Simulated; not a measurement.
The following input was run with an electronic-structure code.

```yaml
crystal:
  lattice:
    - [0.0, 2.583, 2.583]
    - [2.583, 0.0, 2.583]
    - [2.583, 2.583, 0.0]
  atoms:
    - { symbol: Sc, position: [0.4968834688, 0.5019241192, 0.5250909795] }
    - { symbol: S, position: [0.0, 0.0, 0.0] }
basis:
  ecutwfc: 420
kpoints:
  mp_grid: { grid: [12, 12, 12] }
hamiltonian:
  xc: pbe
scf:
  occupations: { method: gaussian, width: 0.1 }
output:
  forces: true
  stress: true
  eigenvalues: true
```

Run as
```bash
dft run input.yaml --threads 1 --pin off --max-ram 1331MiB --backend cpu --events-out ev --progress --plain --runs-dir out
```

Computed with DFT PBE, scalar-relativistic, plane waves, PAW.

From the run's log, abridged (final results; tables in files aren't shown):

```
SCF 1 converged in 7 iterations: F = -3041.613361 eV  dr2 = 1.32e-8
SCF converged after 7 iterations
Free energy (F): -3041.613361 eV
Harris-Foulkes:  -3041.613361 eV  (|F-HF|=9.87e-9)
Internal energy: -3041.610009 eV  (E = F + TS)
E sigma→0 (E₀):  -3041.611685 eV
Entropy (-TS):   -0.003352 eV (-1.676 meV/atom)
Fermi energy:    12.496621 eV
--- Per-component energies (eV) ---
  E_band       = -123.794502
  E_kinetic    = 374.220203
  E_local      = -858.936636  (includes V_loc(G=0)·N_el)
  E_nonlocal   = 110.810089
  E_hartree    = 296.255152
  E_xc         = -204.607717
  E_vxc        = -220.920768  (∫ρ·V_xc dr)
  E_paw        = -1556.129595  (= ΣΔE_a)
  E_vpaw       = -121.477618  (= ΣTr[D̂ρ^β])
  E_aug_tail   = 0.000013  (compensation charges beyond the density's cutoff)
  E_ewald      = -1203.221519
  E_smearing   = -0.003352  (= −TS)
--- Forces (eV/Å), atoms counted from 1 ---
  atom   1  Sc    -0.50650652    -0.40945061     0.02204882
  atom   2  S      0.50651975     0.40946122    -0.02204950
--- Stress (GPa, compression-positive) ---
        3.998428      -0.114784       0.005692
       -0.114784       3.662461       0.004412
        0.005692       0.004412       3.027130
  P = ⅓ Tr σ = 3.5627 GPa (35.627 kbar)
--- Band table (eV; the first three rows and the last of 868) ---
  k-point 0: bands = ["-37.7969", "-16.4096", "-16.4076", "-16.4063", "-3.1192", "9.4378", "9.4419", "9.4501", "12.1722", "12.2257", "12.2405", "12.7103", "12.7542"]
  k-point 1: bands = ["-37.7958", "-16.4224", "-16.4090", "-16.4083", "-3.0405", "8.9454", "9.2021", "9.2304", "12.2945", "12.3145", "12.3729", "13.0610", "13.0796"]
  k-point 2: bands = ["-37.7926", "-16.4594", "-16.4124", "-16.4116", "-2.8168", "7.9284", "8.7024", "8.7237", "12.5663", "12.6008", "12.6245", "13.8709", "13.8827"]
  k-point 867: bands = ["-37.7794", "-16.6072", "-16.4257", "-16.4250", "-1.6910", "4.9419", "7.4547", "7.4679", "14.2589", "14.2639", "14.5286", "14.8366", "17.1189"]
```

The run converged.

Spin polarisation was left out, and a magnetic state may lie lower.

The PBE single point behind this (2 atoms in its input) took 31 s (wall time) on one thread (processor not recorded). The program was a development build.
